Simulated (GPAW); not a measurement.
Write an ASE script for GPAW 26.7.0 that does the following.

| Property | Result |
| --- | --- |
| Task | band structure |
| Functional | PBEsol |
| Potentials or basis | PAW data sets generated in the run's folder for this functional |
| Cutoff | 600 eV |
| Basis | pw |
| k mesh | 6 × 6 × 2 |
| Occupations | fermi-dirac, width 0.05 eV |
| Spin | spin-orbit coupling, no magnetisation |
| Maxiter | 150 |
| Band path | GMKGALHA,LM,KH |
| Band points | 100 |
| spin axis theta (degrees) | 90 |
| spin axis phi (degrees) | 45 |
| Soc after scf | second variation |

The structure of TaS2 lies in TaS2.xyz:

```xyz
6
Lattice="3.3385202152 0.0000000000 0.0000000000 -1.6692601076 2.8912433174 0.0000000000 0.0000000000 0.0000000000 12.5510734900" Properties=species:S:1:pos:R:3 pbc="T T T"
Ta     0.0000000000      0.0000000000      9.4133051175
Ta     0.0000000000      0.0000000000      3.1377683725
S     -0.0000000002      1.9274955450      4.6874145243
S      1.6692601078      0.9637477724     10.9629512693
S      1.6692601078      0.9637477724      7.8636589657
S     -0.0000000002      1.9274955450      1.5881222207
```

The cell is a database's computed one.

These files were run (other wordings do the same):

run.py

```python
import numpy as np
from ase.dft.bandgap import bandgap
from ase.io import read, write
from ase.units import GPa
from gpaw import GPAW, PW, setup_paths
from gpaw.spinorbit import soc_eigenstates

setup_paths.insert(0, '.')

atoms = read('TaS2.xyz')

calc = GPAW(mode=PW(600),
            xc='PBEsol',
            kpts={'size': (6, 6, 2), 'gamma': True},
            occupations={'name': 'fermi-dirac', 'width': 0.05},
            nbands=45,
            convergence={'density': 1e-05, 'energy': 1e-05},
            maxiter=150,
            txt='gpaw.txt')
atoms.calc = calc
energy = atoms.get_potential_energy()
forces = atoms.get_forces()
stress = atoms.get_stress()
calc.write('gs.gpw')
write('result.traj', atoms)
print(f'Energy: {energy:.6f} eV')
print('Forces (eV/A):')
print(forces.round(4))
print('Stress (GPa):', (stress / GPa).round(3))
print('Fermi level:', round(calc.get_fermi_level(), 4), 'eV')
print(f'Gap: {bandgap(calc)[0]:.4f} eV, direct: {bandgap(calc, direct=True)[0]:.4f} eV')

path = atoms.cell.bandpath('GMKGALHA,LM,KH', npoints=100, eps=1e-4)
bs_calc = calc.fixed_density(kpts=path, symmetry='off', nbands=70,
                             convergence={'bands': 'CBM+6.0', 'eigenstates': 1e-6}, txt='bands.txt')
bs = bs_calc.band_structure()
bs.write('bs.json')
print(f'Gap on the path: {bandgap(bs_calc)[0]:.4f} eV')

soc = soc_eigenstates(bs_calc, theta=90, phi=45)
np.savetxt('soc_bands.dat', soc.eigenvalues(), fmt='%.4f')
mesh = soc_eigenstates('gs.gpw', theta=90, phi=45)
np.savetxt('soc_mesh.dat', mesh.eigenvalues(), fmt='%.4f')
print('Fermi level with spin-orbit coupling:', round(mesh.fermi_level, 4), 'eV')
```

Potentials or basis: PAW data sets generated in the run's folder for this functional, pw.

Run with:

```console
$ gpaw-setup -f PBEsol S Ta
$ OMP_NUM_THREADS=1 python run.py
```

It gave:

| Item | Value |
| --- | --- |
| Pressure | -2.5 GPa |
| Largest force | 0.030 eV/Å |
| Band gap along the path | none (metal or under the smearing width) |

Caveat: the k mesh is coarse (spacing up to 0.36 Å⁻¹), so the values aren't converged; spin-orbit coupling was added after a scalar SCF, so levels and gaps hold it while energy, forces, pressure and moments don't; this program's spin-orbit splittings come out too wide for heavy elements; this functional lacks dispersion, which binds the layers, so the pressure and a relaxed spacing across them are unreliable.

It took 5.5 min on 1 thread of Arm Neoverse V1, with other jobs on the host, peak memory 0.94 GiB.
